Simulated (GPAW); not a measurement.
# Li4HN (I4_1/a) in GPAW: electron localisation function with WC

Aim: the electron localisation function of Li4HN with WC.

All numbers are computed with GPAW 26.7.0; they aren't measurements. Logs are shortened: lines on timing, memory, paths and dates and some standing lists are left out, and cuts for length are marked. The log counts tension as positive stress, the text compression.

### Step 1. The structure

The structure is tetragonal, space group I4_1/a (No. 88). Conventional cell: a = 4.877 Å, b = 4.877 Å, c = 9.877 Å, α = 90.00°, β = 90.00°, γ = 90.00°. N (site symmetry -4) is surrounded by 8 Li at 2.02 to 2.07 Å. Li (site symmetry 1) is surrounded by 1 H at 1.95 Å and 2 N at 2.02 to 2.07 Å and 1 Li at 2.17 Å. Around H (site symmetry -4) lie 4 Li at 1.95 Å.

### Step 2. Electron localisation function, WC

Contents of run.py:

```python
from ase import Atoms
from ase.dft.bandgap import bandgap
from ase.io import write
from ase.units import Bohr, GPa
from gpaw import GPAW, PW, setup_paths
from gpaw.elf import elf_from_dft_calculation

setup_paths.insert(0, '.')

atoms = Atoms(['N', 'N', 'Li', 'Li', 'Li', 'Li', 'Li', 'Li', 'Li', 'Li', 'H', 'H'],
              cell=[[-2.43825, 2.43825, 4.93845],
                    [2.43825, -2.43825, 4.93845],
                    [2.43825, 2.43825, -4.93845]],
              scaled_positions=[[0.0, 0.0, 0.0],
                                [0.75, 0.25, 0.5],
                                [0.7871, 0.2987, 0.8996],
                                [0.6375, 0.0371, 0.9884],
                                [0.3991, 0.8875, 0.1004],
                                [0.0487, 0.6491, 0.0116],
                                [0.9629, 0.9513, 0.6004],
                                [0.1125, 0.2129, 0.5116],
                                [0.3509, 0.3625, 0.3996],
                                [0.7013, 0.6009, 0.4884],
                                [0.5, 0.5, 0.0],
                                [0.25, 0.75, 0.5]],
              pbc=True)

calc = GPAW(mode=PW(800),
            xc='WC',
            kpts={'size': (6, 6, 6), 'gamma': True},
            occupations={'name': 'fermi-dirac', 'width': 0.05},
            nbands=29,
            convergence={'density': 1e-05, 'energy': 1e-05},
            maxiter=150,
            txt='gpaw.txt')
atoms.calc = calc
energy = atoms.get_potential_energy()
forces = atoms.get_forces()
stress = atoms.get_stress()
calc.write('gs.gpw')
write('result.traj', atoms)
print(f'Energy: {energy:.6f} eV')
print('Forces (eV/A):')
print(forces.round(4))
print('Stress (GPa):', (stress / GPa).round(3))
print('Fermi level:', round(calc.get_fermi_level(), 4), 'eV')
print(f'Gap: {bandgap(calc)[0]:.4f} eV, direct: {bandgap(calc, direct=True)[0]:.4f} eV')

# fields on the real-space grid
write('density.cube', atoms, data=calc.get_pseudo_density() * Bohr**3)
write('potential.cube', atoms, data=calc.get_electrostatic_potential())
write('elf.cube', atoms, data=elf_from_dft_calculation(calc).data)
```

Potentials or basis: PAW data sets generated in the run's folder for this functional, pw.

Run with:

```sh
$ gpaw-setup -f WC H Li N
$ OMP_NUM_THREADS=1 python run.py
```

gpaw.txt:

```text
__  _  _
 | _ |_)|_||  |
 |__||  | ||/\| - 26.7.0

Input parameters:
  mode=PW(ecut=800.0),
  convergence={'density': 1e-05, 'energy': 1e-05},
  kpts=MonkhorstPack(size=(6, 6, 6), gamma=True),
  maxiter=150,
  nbands=29,
  occupations=Occupations(name='fermi-dirac', width=0.05),
  xc=XC(name='WC')

Diagonalizing LCAO Hamiltonian
Converting LCAO to pw mode

             Li

        H  Li

          N
           LiLH
           Li

        N    Li
             Li

Atoms  # Å, Bohr magnetons
|    | symbol |        x |         y |         z |    initial magnetic moments |
|----|--------|----------|-----------|-----------|-----------------------------|
|  0 |      N | 0.000000 |  0.000000 |  0.000000 | ( 0.0000,  0.0000,  0.0000) |
|  1 |      N | 0.000000 |  2.438250 |  2.469225 | ( 0.0000,  0.0000,  0.0000) |
|  2 |     Li | 1.002608 |  3.384291 |  0.919539 | ( 0.0000,  0.0000,  0.0000) |
|  3 |     Li | 0.946041 |  3.873892 | -1.549686 | ( 0.0000,  0.0000,  0.0000) |
|  4 |     Li | 1.435642 | -0.946041 |  5.857989 | ( 0.0000,  0.0000,  0.0000) |
|  5 |     Li | 1.492209 | -1.435642 |  3.388764 | ( 0.0000,  0.0000,  0.0000) |
|  6 |     Li | 1.435642 |  1.492209 |  6.488136 | ( 0.0000,  0.0000,  0.0000) |
|  7 |     Li | 1.492209 |  1.002608 | -0.919539 | ( 0.0000,  0.0000,  0.0000) |
|  8 |     Li | 1.002608 |  0.946041 |  1.549686 | ( 0.0000,  0.0000,  0.0000) |
|  9 |     Li | 0.946041 |  1.435642 |  4.018911 | ( 0.0000,  0.0000,  0.0000) |
| 10 |      H | 0.000000 |  0.000000 |  4.938450 | ( 0.0000,  0.0000,  0.0000) |
| 11 |      H | 2.438250 |  0.000000 |  2.469225 | ( 0.0000,  0.0000,  0.0000) |

Unit cell  # Å
| periodic |         x |         y |         z |  lengths |     angles |
|----------|-----------|-----------|-----------|----------|------------|
|      yes | -2.438250 |  2.438250 |  4.938450 | 6.023157 | 132.241224 |
|      yes |  2.438250 | -2.438250 |  4.938450 | 6.023157 | 132.241224 |
|      yes |  2.438250 |  2.438250 | -4.938450 | 6.023157 |  69.848305 |

Number of symmetries: 4
Symmetry operations  # r_c * U_cc + t_c -> r_c
|   | kind |            matrix            |
|---|------|------------------------------|
| 0 |  E   |  1, 0, 0,  0, 1, 0,  0, 0, 1 |
| 1 |  C2  |  0, 1, 0,  1, 0, 0, -1,-1,-1 |
| 2 |  S4  |  0, 0, 1, -1,-1,-1,  0, 1, 0 |
| 3 |  S4  | -1,-1,-1,  0, 0, 1,  1, 0, 0 |

BZ-sampling:
  Number of BZ points: 216
  Number of IBZ points: 36

  Monkhorst-Pack size: [6, 6, 6]
  Monkhorst-Pack shift: [0.08333333333333333, 0.08333333333333333, 0.08333333333333333]

K-points  # in reciprocal-cell coordinates
|     |                                coordinates |     weight |
|-----|--------------------------------------------|------------|
|   0 | (  0.00000000,   0.00000000,   0.00000000) | 0.00462963 |
|   1 | (  0.16666667,  -0.16666667,   0.00000000) | 0.01851852 |
|   2 | (  0.16666667,  -0.16666667,   0.16666667) | 0.01851852 |
|   3 | (  0.16666667,   0.00000000,   0.00000000) | 0.03703704 |
|   4 | (  0.16666667,   0.16666667,  -0.16666667) | 0.00925926 |
|   5 | (  0.33333333,  -0.33333333,  -0.16666667) | 0.01851852 |
|   6 | (  0.33333333,  -0.33333333,   0.00000000) | 0.01851852 |
|   7 | (  0.33333333,  -0.33333333,   0.16666667) | 0.01851852 |
|   8 | (  0.33333333,  -0.33333333,   0.33333333) | 0.01851852 |
|   9 | (  0.33333333,  -0.16666667,  -0.16666667) | 0.03703704 |
| ... |                                            |            |
|  35 | (  0.50000000,   0.50000000,   0.50000000) | 0.00462963 |

Plane wave coefficients: 6059
Cutoff: 800.0 eV

Spin-components: 1 (collinear spins)
Bands:           29
Projectors:      56
Spin-degeneracy: 2
Datatype:        complex128

Parallelization:
  kpt:    1
  domain: 1
  band:   1

Density:
  Valence electrons: 20.0
  Components: 1
  Grid points: [40 40 40]
  Charge: 0.0  # |e|

Potential:
  Grid points: [40 40 40]

species:
  N:
    name:    Nitrogen
    Z:       7.0
    valence: 5
    core:    2
    charge:  0.0  # [|e|]
    compensation charges:
      type: gauss
      rc: 0.18  # [Å]
      lmax: 2
    cutoffs:
      filter: 1.11  # [Å]
      core: 0.96  # [Å]
    projectors
    | kind |    occ | energy [eV] | rcut [Å] |
    |------|--------|-------------|----------|
    |   2s |  2.000 |     -18.472 |    0.603 |
    |   2p |  3.000 |      -7.053 |    0.529 |
    |    s |        |       8.739 |    0.603 |
    |    p |        |      20.158 |    0.529 |
    |    d |        |       0.000 |    0.577 |

    Using partial waves for N as LCAO basis

  Li:
    name:    Lithium
    Z:       3.0
    valence: 1
    core:    2
    charge:  0.0  # [|e|]
    compensation charges:
      type: gauss
      rc: 0.33  # [Å]
      lmax: 2
    cutoffs:
      filter: 1.91  # [Å]
      core: 2.55  # [Å]
    projectors
    | kind |    occ | energy [eV] | rcut [Å] |
    |------|--------|-------------|----------|
    |   2s |  1.000 |      -2.816 |    1.058 |
    |   2p |  0.000 |      -1.042 |    1.058 |
    |    s |        |      24.396 |    1.058 |
    |    p |        |      26.169 |    1.058 |
    |    d |        |       0.000 |    1.058 |

    Using partial waves for Li as LCAO basis

  H:
    name:    Hydrogen
    Z:       1.0
    valence: 1
    core:    0
    charge:  0.0  # [|e|]
    compensation charges:
      type: gauss
      rc: 0.15  # [Å]
      lmax: 2
    cutoffs:
      filter: 0.85  # [Å]
      core: 0.53  # [Å]
    projectors
    | kind |    occ | energy [eV] | rcut [Å] |
    |------|--------|-------------|----------|
    |   1s |  1.000 |      -6.369 |    0.476 |
    |    s |        |      20.842 |    0.476 |
    |    p |        |       0.000 |    0.476 |

    Using partial waves for H as LCAO basis

Reference energy: -4596.192643  # eV

eigensolver:
  PPCG
  Converge bands: occupied
  niter=2

density mixing:
  MSR1-Mixer
  Pratt-step length: 0.05
  Maximum mixing coefficient: 0.75
  Old densities: 10
  SVD Regularization: 0.005
  Good broyden scale: 1.0
  Trust region scale: 1.0
  Backstep threshold: 4.0
  History deletion threshold: 6.0
  Fourier metric: weight=20.0, sigma=0.015

occupation numbers:
  Fermi-Dirac:
    width: 0.0500  # eV

poisson solver:
  ecut: 6400.0  # eV

xc functional:
  name: WC with 2 nearest neighbor stencil

convergence criteria:
- Maximum integral of absolute [dens]ity change: 1e-05 electrons / valence electron
- Maximum [total energy] change in last 3 cyles: 1e-05 eV / valence electron
- Maximum integral of absolute [eigenst]ate change: 4e-08 eV^2 / valence electron
maximum number of iterations: 150

SCF iterations
|iter     | |      energy | eigst |  dens |
|---------|-|-------------|-------|-------|
|iter:   1| |  -48.140568 | +0.06 |       |
|iter:   2| |  -46.940729 | -1.68 | -0.55 |
|iter:   3| |  -44.582051 | -1.07 | -0.60 |
|iter:   4| |  -44.537228 | -2.05 | -1.04 |
|iter:   5| |  -44.532030 | -2.90 | -1.30 |
|iter:   6| |  -44.531944 | -4.01 | -2.14 |
|iter:   7| |  -44.532609 | -4.89 | -2.49 |
|iter:   8| |  -44.532602 | -6.62 | -3.43 |
|iter:   9| |  -44.532602c| -7.52c| -4.21 |
|iter:  10| |  -44.532602c| -8.09c| -4.86 |
|iter:  11| |  -44.532602c| -9.15c| -5.80c|

Converged in 11 steps
Energy contributions relative to reference atoms: (reference = -4596.192643)

Energy contributions:
  Kinetic:          46.028141
  Coulomb:         -40.949149
  Zero:              0.196579
  External:          0.000000
  Xc:              -49.808173
  Entropy:          -0.000000
  Spinorbit:         0.000000
  ----------------------------
  Free energy:     -44.532602
  Extrapolated:    -44.532602

dipole moment: (-6.448040, -8.061785, -9.836926)  # |e|*Ang

Fermi level: 2.139
Eigenvalues  # (at kpt = [0.000, 0.000, 0.000])
| band index |      eig [eV] | occ [0-2] |
|------------|---------------|-----------|
|          0 |       -10.132 |     2.000 |
|        ... |               |           |
|          2 |        -3.090 |     2.000 |
|          3 |        -1.630 |     2.000 |
|          4 |        -0.283 |     2.000 |
|          5 |         0.143 |     2.000 |
|          6 |         0.143 |     2.000 |
|          7 |         0.196 |     2.000 |
[... 8 lines left out ...]
|         16 |         8.303 |     0.000 |
|         17 |         8.303 |     0.000 |
|        ... |               |           |
|         28 |        14.325 |     0.000 |

Gap: 2.012 eV
Transition (v -> c):
  (s=0, k=15, n=9, [0.33, 0.17, 0.33]) -> (s=0, k=0, n=10, [0.00, 0.00, 0.00])
Direct/indirect transitions are different
Direct gap: 2.383 eV
Transition at: (s=0, k=0, n=9, [0.00, 0.00, 0.00])

Forces  # eV/Ang
|        x |        y |        z |
|----------|----------|----------|
|  0.00000 |  0.00000 |  0.00000 |  # N    0
|  0.00000 |  0.00000 |  0.00000 |  # N    1
|  0.04096 | -0.02089 | -0.01665 |  # Li   2
| -0.02089 | -0.04096 | -0.01665 |  # Li   3
| -0.04096 |  0.02089 | -0.01665 |  # Li   4
|  0.02089 |  0.04096 | -0.01665 |  # Li   5
| -0.04096 |  0.02089 |  0.01665 |  # Li   6
|  0.02089 |  0.04096 |  0.01665 |  # Li   7
|  0.04096 | -0.02089 |  0.01665 |  # Li   8
| -0.02089 | -0.04096 |  0.01665 |  # Li   9
| -0.00000 | -0.00000 |  0.00000 |  # H   10
|  0.00000 |  0.00000 |  0.00000 |  # H   11

Stress tensor  # eV/Ang^3
|         x |        y |         z |
|-----------|----------|-----------|
|  0.006661 | 0.000000 | -0.000000 |
|  0.000000 | 0.006661 |  0.000000 |
| -0.000000 | 0.000000 |  0.005449 |

# Writing to gs.gpw (mode='')
```

Wall time 100 s (1 thread of Intel Xeon 6975P-C (Granite Rapids), shared host); peak memory 0.4 GiB.

What came out:

* Free energy: -44.5326 eV
* Pressure: -1.0 GPa
* Largest force: 0.049 eV/Å
* Band gap on the k mesh: 2.01 eV, indirect (least direct gap 2.38 eV)

Forces on the atoms (eV/Å):
```
N    0.000  0.000  0.000
N    0.000  0.000  0.000
Li   0.041 -0.021 -0.017
Li  -0.021 -0.041 -0.017
Li  -0.041  0.021 -0.017
Li   0.021  0.041 -0.017
Li  -0.041  0.021  0.017
Li   0.021  0.041  0.017
Li   0.041 -0.021  0.017
Li  -0.021 -0.041  0.017
H    0.000  0.000  0.000
H    0.000  0.000  0.000
```

Levels at points of the mesh, in eV from the valence-band top:
| k point | band 8 | band 9 | band 10 | band 11 | band 12 | band 13 |
| --- | --- | --- | --- | --- | --- | --- |
| (0.00, 0.00, 0.00) | -0.83 | -0.37 | -0.37 | 2.01 | 4.21 | 4.48 |
| (0.50, 0.00, 0.50) | -0.55 | -0.55 | -0.26 | 2.36 | 2.90 | 4.09 |
| (0.50, 0.50, 0.00) | -1.00 | -0.15 | -0.15 | 3.52 | 3.52 | 4.58 |
| (0.50, 0.50, 0.50) | -0.60 | -0.34 | -0.34 | 4.02 | 4.02 | 4.52 |

 A k mesh can miss the band edges.
